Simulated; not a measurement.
# Two states of EuPt2

```
CELL_PARAMETERS angstrom
0.00000 3.85709 3.85709
3.85709 0.00000 3.85709
3.85709 3.85709 0.00000
ATOMIC_POSITIONS crystal
Pt 0.62500 0.62500 0.62500
Pt 0.12500 0.62500 0.62500
Pt 0.62500 0.62500 0.12500
Pt 0.62500 0.12500 0.62500
Eu 0.00000 0.00000 0.00000
Eu 0.25000 0.25000 0.25000
```

Level: PBE, with U_eff = 5.42 eV on Eu f (all-electron-ortho-atomic projectors); 420 eV; 5×5×5 Γ-centred mesh; fermi-dirac occupations (width 0.1 eV); the program, fixed geometry.

State A: Eu5 up, Eu6 up (collinear spin). State B: Eu5 up, Eu6 down (collinear spin).

Task: Compare the two self-consistent states.

Result: State A is lower by 8.3 meV an atom at zero smearing. So small a gap isn't resolved on this mesh where a state is a metal.

| state | free energy (meV/atom) | largest moment in a small sphere (μB) | net moment (μB/cell) | gap on mesh (eV) | pressure (GPa) | largest force (eV/Å) |
| --- | --- | --- | --- | --- | --- | --- |
| A | 0.0 | 6.92 | 14.13 | metal | 6.8 | 0.00 |
| B | 8.1 | 6.87 | 0.00 | metal | 6.8 | 0.00 |

Origin: a database entry at a rescaled volume.

Time and hardware: of two timed runs behind this (inputs of 6 atoms), the shorter needed 47 s of wall time and the longer 59 s, on one thread (processor not recorded). The program was a development build.
